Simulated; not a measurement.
Relaxed bulk ZrO2:

```
Zr O
1.0
     0.00000    2.54472    2.54472
     2.54472    0.00000    2.54472
     2.54472    2.54472    0.00000
Zr O
1 2
Direct
  0.00000 0.00000 0.00000
  0.25000 0.25000 0.25000
  0.75000 0.75000 0.75000
```

Miller indices refer to the conventional cell of Fm-3m (No. 225), a = 5.089 Å, b = 5.089 Å, c = 5.089 Å, α = 90.00°, β = 90.00°, γ = 90.00°. The bulk's gap is 3.89 eV.

The (111) slab of 12 planes, 10.3 Å thick with 15 Å of vacuum as cut; outer planes O (top) and O (bottom).

All numbers below come from DFT r2SCAN, scalar-relativistic, plane waves, PAW. Plane waves to 500 eV, a k mesh through Γ of 9×9×1 on the computed 12-atom cell and Gaussian smearing (0.05 eV); no spin polarisation. The cell repeats along c with a dipole correction in the vacuum.

Results for the relaxed slab:

```yaml
Surface_energy_mean_of_both_faces: 1.06 J/m²
Gap_of_the_slab_on_the_mesh: 4.11 eV
Bulk_valence_band_top_under_the_vacuum_level: 7.04 eV
Bulk_conduction_band_bottom_under_the_vacuum_level: 3.16 eV
```

Relaxation lowers the energy by 0.052 J/m² a face; the largest move is 0.044 Å.

```tsv
plane (bottom to top)	atoms	spacing to next, bulk (Å)	relaxed (Å)	change (%)
1	O	0.735	0.786	+7.0
2	Zr	0.735	0.737	+0.3
3	O	1.469	1.406	-4.3
4	O	0.735	0.743	+1.1
5	Zr	0.735	0.732	-0.4
6	O	1.469	1.496	+1.8
7	O	0.735	0.732	-0.4
8	Zr	0.735	0.743	+1.1
9	O	1.469	1.406	-4.3
10	O	0.735	0.737	+0.3
11	Zr	0.735	0.786	+7.0
12	O
```

An odd mesh misses points on the zone edge, so a gap read on it can be too wide.

The reference crystal is the fluorite-type form of ZrO2, which isn't its usual structure.

Wall-clock times, where recorded: r2SCAN cell relaxation (3 atoms), 12 s on one thread of Arm Neoverse V1; r2SCAN single point (12 atoms), 89 s on one thread of AMD EPYC 7R43 (Zen 3); r2SCAN relaxation (12 atoms), 6.7 min on one thread of AMD EPYC 7R43 (Zen 3). Launch command: `dft run input.yaml --threads 1 --pin off --max-ram 2560MiB --backend cpu --events-out ev --progress --plain --runs-dir out`. Each time covers all that its run computed. The hosts were shared, so the times are rough. The program was a development build.
